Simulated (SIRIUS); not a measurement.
## K2S under changes of volume

One of the cells (34.638 Å³/atom); the others are scaled copies at fixed shape and fractional positions:

```
K S
1.0
     0.00000    3.73149    3.73149
     3.73149    0.00000    3.73149
     3.73149    3.73149    0.00000
K S
2 1
Direct
  0.25000 0.25000 0.25000
  0.75000 0.75000 0.75000
  0.00000 0.00000 0.00000
```


```yaml
Program: SIRIUS 7.10.0
Functional: PBEsol
Potentials_or_basis: PseudoDojo 0.4.1 PBEsol standard (scalar relativistic)
Cutoff: 1030 eV
Density_cutoff: 4119 eV
k_mesh: 6 × 6 × 6
Occupations: fermi-dirac, width 0.05 eV
Spin: no spin polarisation
```

| volume (Å³/atom) | energy over the lowest point (meV/atom) | pressure (GPa) | gap on the mesh (eV) |
| --- | --- | --- | --- |
| 31.921 | 1.72 | 0.6 | 2.42 |
| 32.601 | 0.00 | 0.2 | 2.37 |
| 33.280 | 0.12 | -0.2 | 2.32 |
| 34.638 | ? | ? | ? |
| 35.317 | 9.66 | -1.2 | 2.18 |
| 35.997 | 15.39 | -1.5 | 2.14 |

Task: What does the run at 34.638 Å³/atom give?

Result: Energy over the lowest point 5.11 meV/atom; pressure -0.9 GPa; gap on the mesh 2.23 eV.

Worked out: A Birch-Murnaghan fit of order 3 (a polynomial in V^(-2/3)) to the other rows has its minimum at 32.89 Å³/atom with B0 = V·E''(V) = 20.0 GPa and B' = 4.4. It gives 5.11 meV/atom at 34.638 Å³/atom, against the run's 5.11, and -dE/dV = -0.9 GPa, against -0.9. A straight line through the other rows of the gap, of slope -2.34 eV per unit of ln V, gives 2.23 eV, against the run's 2.23.

Energies are extrapolated to zero smearing.

A mesh can miss the band edges.

Run times: 6 timed runs behind this (PBEsol single point; inputs of 3 atoms) took 2.4 to 2.6 min of wall time each (median 2.5 min), on one thread of Arm Neoverse N1. The hosts were shared with other jobs, which can slow a run.
